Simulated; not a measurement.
# CsH: a single-point run

The task is a single-point run on CsH. The structure is shown as the input types it.

Program: an electronic-structure code. Level of theory: DFT, PBE, all-electron LAPW, scalar-relativistic. These are calculated values, not measurements.

**1. The system as given**

It takes space group I4/mmm (No. 139, tetragonal). Conventional cell: a = 2.374 Å, b = 2.374 Å, c = 3.408 Å, α = 90.00°, β = 90.00°, γ = 90.00°. Cs (site symmetry 4/mmm) has 6 H at 1.68 to 1.70 Å in its first shell of neighbours. Around H (site symmetry 4/mmm) lie 6 Cs at 1.68 to 1.70 Å.

Coordinates:

```xyz
2
Lattice="0.0000 1.6786 1.7039 1.6786 0.0000 1.7039 1.6786 1.6786 0.0000" Properties=species:S:1:pos:R:3 pbc="T T T"
Cs    0.0000    0.0000    0.0000
H     1.6786    1.6786    1.7039
```

**2. The calculation**

Input file input.yaml:

```yaml
crystal:
  lattice:
    - [0.0, 1.67864394, 1.70388644]
    - [1.67864394, 0.0, 1.70388644]
    - [1.67864394, 1.67864394, 0.0]
  atoms:
    - { symbol: Cs, position: [0.0, 0.0, 0.0] }
    - { symbol: H, position: [0.5, 0.5, 0.5] }
kpoints:
  mp_grid: { grid: [8, 8, 8] }
scf:
  occupations: { method: fermi_dirac, width: 0.03 }
  max_iter: 50
hamiltonian:
  xc: pbe
  pseudopotentials: { kind: all_electron, lapw: { basis_error: 0.0005 } }
output:
  forces: true
  stress: true
  eigenvalues: true
```

Launch:

```console
dft run input.yaml --threads 1 --pin off --max-ram 2048MiB --backend cpu --events-out ev --progress --plain --runs-dir out
```

The log of the run:

```text
LAPW: plane waves up to 10.794 Å⁻¹, error target 5.0e-4 eV per atom; small_component_spin mean_spin; H in spheres of 0.545 Å, 1 of its electrons in bands, Dirac shells []; Cs in spheres of 1.133 Å, 27 of its electrons in bands, Dirac shells []
Engine: dft
Pseudopotentials: kind: all_electron
Pseudopotential: Cs, LAPW, valence charge 27, Koelling and Harmon's equation, gaussian nucleus
Pseudopotential: H, LAPW, valence charge 1, Koelling and Harmon's equation, gaussian nucleus
Functional definition: PBE
  parameter kappa = 0.804
  parameter beta = 0.06672455060314922
  exchange = pbe_x(kappa = kappa, mu = beta*pi^2/3)
  correlation = pbe_c(beta = beta)
Crystal: 2 atoms, lattice volume = 9.603 Å³
Basis set: ecut = 443.93060502904655 eV, 181 PW (Γ), exchange–correlation at level 2
Bands: 18, of which v1, the nominal top of the filled ones, is band 14 counted from 1 (13 counted from 0)
Symmetry: 16 space group operations
Space group: I4/mmm (ITA 139), of the structure as read, at distance tolerance 2.1e-5 Å
k-points: 59 of 512
Non-local potential: Cs, projectors of the file, none
Non-local potential: H, projectors of the file, none
Initial density: superposition of atomic densities (chi_scale 0.1, normalization cell, long waves kept (reshape's long-wave potential 0.00 eV rms))
Initial wavefunctions: plane waves of lowest kinetic energy (no species holds an atomic orbital)
Functional: x = pbe(κ = 0.804, μ = 0.2195149727645171), c = pbe(β = 0.06672455060314922)
iter 1 solved again at ethr=3.53e-3 eV; its pass at ethr=1.00e-1 eV (dr2=9.87e-1 eV) is discarded
SCF iter   1: F=—  HF=-211873.870200 eV  |F-HF|=—  |Δ(HF+E_count)|=         —  Δρ=1.28e-1  dr2=9.88e-1  ethr=3.53e-3  ⟨swp⟩=2.0  Hψ=7407  notcnv=0
preconditioner: auto → none  [metal: Δε(μ)=0.058 eV  Ē_g=23.094 eV  σ=0.030 eV  W_gap=0.43  n_scr=8 (ndim 8)  ℏωp=37.9 eV  f_vac=0.000  D(μ)=1.33/eV (n_scr^D=14)  sad-step TF]
SCF iter   2: F=—  HF=-211873.405691 eV  |F-HF|=—  |Δ(HF+E_count)|=   4.65e-1  Δρ=7.16e-2  dr2=3.34e-1  ethr=3.53e-3  ⟨swp⟩=2.6  Hψ=3526  notcnv=0
iter 3 solved again at ethr=5.90e-6 eV; its pass at ethr=1.19e-3 eV (dr2=1.65e-3 eV) is discarded
SCF iter   3: F=—  HF=-211873.223773 eV  |F-HF|=—  |Δ(HF+E_count)|=   1.82e-1  Δρ=5.26e-3  dr2=1.65e-3  ethr=5.90e-6  ⟨swp⟩=2.3  Hψ=6101  notcnv=0  defer=2
SCF iter   4: F=—  HF=-211873.224495 eV  |F-HF|=—  |Δ(HF+E_count)|=         —  Δρ=7.41e-4  dr2=1.82e-5  ethr=5.90e-6  ⟨swp⟩=2.0  Hψ=3289  notcnv=0
the basis was enlarged: its passes take 804.2 KiB over the memory plan, 1 of 1 planned eigensolver slots
SCF iter   5: F=—  HF=-211873.224296 eV  |F-HF|=—  |Δ(HF+E_count)|=   1.99e-4  Δρ=2.57e-4  dr2=2.41e-6  ethr=6.51e-8  ⟨swp⟩=3.0  Hψ=3567  notcnv=0
SCF iter   6: F=-211873.224295 eV  HF=-211873.224295 eV  |F-HF|=2.01e-9  |Δ(HF+E_count)|=   8.74e-7  Δρ=2.82e-5  dr2=2.13e-8  ethr=8.60e-9  ⟨swp⟩=3.0  Hψ=3355  notcnv=0
SCF 1 converged in 6 iterations: F = -211873.224295 eV  dr2 = 2.13e-8
SCF converged after 6 iterations
Free energy (F): -211873.224295 eV
Harris-Foulkes:  -211873.224295 eV  (|F-HF|=2.01e-9)
Internal energy: -211873.221920 eV  (E = F + TS)
E sigma→0 (E₀):  -211873.223108 eV
Entropy (-TS):   -0.002375 eV (-1.187 meV/atom)
Fermi energy:    53.621328 eV
--- Per-component energies (eV) ---
  E_band       = -688.679925
  E_kinetic    = 225404.021064
  E_xc         = -5283.756124
  E_electrostatic = -431993.486861  (all electrons and nuclei)
  E_smearing   = -0.002375  (= −TS)
  E_closure    = 0.000000  (closes the sum)
  E_atoms      = -211897.201412  (free atoms, spherical and without spin; not in F)
  Σ components = -211873.224295   (vs F -211873.224295, Δ=0.00e0)
  Basis errors (estimates in eV, not in F): energy 2.3e-4 per atom: plane waves 2.0e-4 (1.2e-4 summed), levels above the bands 3.6e-142, relativity 1.0e-8, radial functions 2.1e-5, core shells 1.9e-7; eigenvalues (radial functions only) 1.4e-6; not estimated: angular momenta, meshes, grids; target (lapw.basis_error) 5.0e-4; muffin-tin radii H 0.545 Å, Cs 1.133 Å
--- Forces (eV/Å), atoms counted from 1 ---
  atom   1  Cs     0.00000000     0.00000000     0.00000000
  atom   2  H      0.00000000    -0.00000000    -0.00000000
  max |Σ_I F_I| component: 2.76e-30 eV/Å
--- Stress (GPa, compression-positive) ---
      947.679631       0.000000      -0.000000
        0.000000     947.679631      -0.000000
       -0.000000      -0.000000     943.240638
  P = ⅓ Tr σ = 946.2000 GPa (9462.000 kbar)
--- Band table (eV; the first three rows and the last of 59) ---
  k-point 0: bands = ["-161.0341", "-101.6825", "-101.6825", "-101.6674", "-15.7170", "-15.6764", "-15.6764", "-15.5480", "-15.5424", "16.1901", "54.2414", "54.2414", "54.4298", "54.8424", "57.1496", "60.3969", "60.6243", "60.6243"]
  k-point 1: bands = ["-161.0335", "-101.6865", "-101.6833", "-101.6694", "-15.6991", "-15.6645", "-15.6535", "-15.5435", "-15.5409", "16.8666", "47.9443", "53.5703", "53.6021", "54.0078", "58.3719", "60.8313", "61.1135", "62.9563"]
  k-point 2: bands = ["-161.0321", "-101.6974", "-101.6852", "-101.6731", "-15.6795", "-15.6553", "-15.6427", "-15.4922", "-15.4904", "18.9029", "40.1271", "51.9642", "52.3806", "52.4197", "59.0625", "59.6389", "59.8326", "64.5348"]
  k-point 58: bands = ["-161.0290", "-101.6999", "-101.6959", "-101.6959", "-15.8735", "-15.7491", "-15.3995", "-15.3162", "-15.3162", "29.8065", "30.9566", "42.6667", "42.6667", "45.1464", "49.2561", "65.2306", "69.4016", "69.4305"]
```

Wall time 8.9 s (1 thread of Arm Neoverse V1, shared host); peak memory 0.29 GiB.

**3. A second look at the input**

The program finished normally. It gives a pressure of 946 GPa, which is large; a structure far from rest gives such values too, whatever the setting.

A unit slip has squeezed all distances to about half. The shortest distance in the input is 1.68 Å, between atoms 1 (Cs) and 2 (H).

The cure: give the lengths in the unit that the input reads.

**4. A check with that setting changed**

Besides the cure, the input differs in scf.max_iter.

input.yaml, as its differences from that of step 2:

```diff
@@ -2,5 +2,5 @@
   lattice:
-    - [0.0, 1.67864394, 1.70388644]
-    - [1.67864394, 0.0, 1.70388644]
-    - [1.67864394, 1.67864394, 0.0]
+    - [0.0, 3.1721785624, 3.21988]
+    - [3.1721785624, 0.0, 3.21988]
+    - [3.1721785624, 3.1721785624, 0.0]
   atoms:
@@ -12,3 +12,2 @@
   occupations: { method: fermi_dirac, width: 0.03 }
-  max_iter: 50
 hamiltonian:
```

Launch:

```console
dft run input.yaml --threads 1 --pin off --max-ram 2048MiB --backend cpu --events-out ev --progress --plain --runs-dir out
```

From the output:

```text
[...]
Basis set: ecut = 110.38667818901722 eV, 169 PW (Γ), exchange–correlation at level 2
[...]
k-points: 59 of 512
[...]
SCF iter   1: F=—  HF=-211902.582763 eV  |F-HF|=—  |Δ(HF+E_count)|=         —  Δρ=2.63e-2  dr2=1.08e0  ethr=4.16e-3  ⟨swp⟩=2.1  Hψ=6342  notcnv=0
preconditioner: auto → none  [insulator: Δε(μ)=4.065 eV  Ē_g=11.328 eV  σ=0.030 eV  W_gap=1.00  n_scr=14 (ndim 8)  ℏωp=13.0 eV  f_vac=0.000  D(μ)=0.00/eV (n_scr^D=0)  ε∞_Penn≈2.3]
[...]
SCF iter   2: F=—  HF=-211901.727849 eV  |F-HF|=—  |Δ(HF+E_count)|=   8.55e-1  Δρ=5.86e-3  dr2=5.62e-2  ethr=2.16e-4  ⟨swp⟩=2.2  Hψ=5454  notcnv=0
[...]
SCF iter   5: F=—  HF=-211901.743456 eV  |F-HF|=—  |Δ(HF+E_count)|=   3.04e-4  Δρ=5.33e-5  dr2=3.90e-6  ethr=8.18e-7  ⟨swp⟩=3.0  Hψ=3524  notcnv=0
SCF iter   6: F=-211901.743465 eV  HF=-211901.743465 eV  |F-HF|=3.37e-7  |Δ(HF+E_count)|=   9.26e-6  Δρ=7.92e-6  dr2=7.07e-8  ethr=1.50e-8  ⟨swp⟩=3.0  Hψ=3430  notcnv=0
[...]
SCF converged after 6 iterations
Free energy (F): -211901.743465 eV
[...]
E sigma→0 (E₀):  -211901.743465 eV
Fermi energy:    6.375979 eV
[...]
  P = ⅓ Tr σ = 0.2686 GPa (2.686 kbar)
[...]
```

Wall time 6.4 s (1 thread of Arm Neoverse V1, shared host); peak memory 0.26 GiB.

```tsv
run	ending	energy change	pressure (GPa)	gap (eV)	force (eV/Å)	cycles	time
first try	converged	+14.26 eV/atom	946.2	0.00	0.00	6	8.9 s
second try	converged	0	0.3	2.33	0.00	6	6.4 s
```

**5. Outcome**

| quantity | value |
| --- | --- |
| first try | converged, 6 SCF cycles |
| fault in the input | ångström read as bohr |
| second try | converged, 6 SCF cycles |
| total energy | -211901.7435 eV |
| pressure | 0.27 GPa |
| gap on the mesh | 2.33 eV |
| largest force | 0.000 eV/Å |

**Reading.** Both runs converge, but the first lies +14.26 eV/atom from the second; in the second, the pressure goes from 946.2 to 0.3 GPa, a gap of 2.33 eV opens on the mesh. Only the second answers the question as it was meant. The gap of the reference lacks spin-orbit coupling, though the cell holds Cs.

The gaps are Kohn-Sham values of a semilocal functional, not quasiparticle or optical gaps. Such gaps usually fall short of the measured ones.
